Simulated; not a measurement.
Runs of the program on SnP. Symmetry: Fm-3m, No. 225, cubic system. The conventional cell has a = 5.559 Å, b = 5.559 Å, c = 5.559 Å, α = 90.00°, β = 90.00°, γ = 90.00°. Sn (site symmetry m-3m) is surrounded by 6 P at 2.78 Å. Around P (site symmetry m-3m) lie 6 Sn at 2.78 Å. The cell comes from a database or a generator and needn't be the stable form of this composition.

```csv
task,level,potentials or basis,spin,cell,k mesh,cutoff (eV),smearing,optics k mesh,broadening,basis error allowed,mesh quality,gap on the mesh (eV),pressure (GPa)
density of states,Slater exchange only,"all-electron LAPW, scalar-relativistic",off,as given,8 × 8 × 8,192,fermi-dirac 0.15 eV,-,-,0.001 eV/atom,not flagged,none,(a)
optical spectrum,LDA,"all-electron LAPW, relativistic spinors","SOC, no magnetisation",as given,6 × 6 × 6,192,fermi-dirac 0.05 eV,9 × 9 × 9,0.15 eV,0.001 eV/atom,coarse,none,-
single point,PBE,"all-electron LAPW, scalar-relativistic",off,as given,4 × 4 × 4,166,fermi-dirac 0.03 eV,-,-,0.003 eV/atom,coarse,none,1.1
relaxation of the atoms,PBE,"all-electron LAPW, point nuclei","non-collinear, random start, SOC","atoms relaxed from: atoms moved at random, drawn with an rms of 0.02 Å",6 × 6 × 6,-,fermi-dirac 0.05 eV,-,-,0.002 eV/atom,not flagged,-,1.0
atomic charges,rPW86-PBE+D3(BJ),"all-electron LAPW, point nuclei",off,as given,8 × 8 × 8,176,fermi-dirac 0.01 eV,-,-,0.002 eV/atom,not flagged,none,2.7
```

Q: Fill in the values left out.

A: (a) 2.0.

Caveats: some runs use coarse meshes; local fields are left out (some runs); the k mesh is thin for a metal, which can move the energy by tens of meV per atom (some runs); spectra need much finer meshes, so this one isn't converged (some runs); independent-particle spectra lack excitons (some runs); the intraband (Drude) part of a metal's response may be missing (some runs); the starting moments weren't kept (some runs); pairwise dispersion overbinds metals, which lowers pressure and volume (some runs).

A k mesh can miss the band edges, and rows without SOC leave out spin-orbit coupling on Sn.

A gap of «none» marks a metal or a gap under the smearing width.

Timing: 5 timed runs behind this (inputs of 2 atoms) needed 0.91 s to 4.7 min of wall time each (median 2.5 s), on one thread of AMD EPYC 9R45 (Zen 5). For example: PBE single point, 0.91 s; PBE relaxation with spin-orbit coupling, 4.7 min. Launch command: `dft run input.yaml --threads 1 --pin off --max-ram 2560MiB --backend cpu --events-out ev --progress --plain --runs-dir out`. The times give a sense of scale, and aren't a controlled comparison. The hosts were shared with other jobs. The program was a development build.
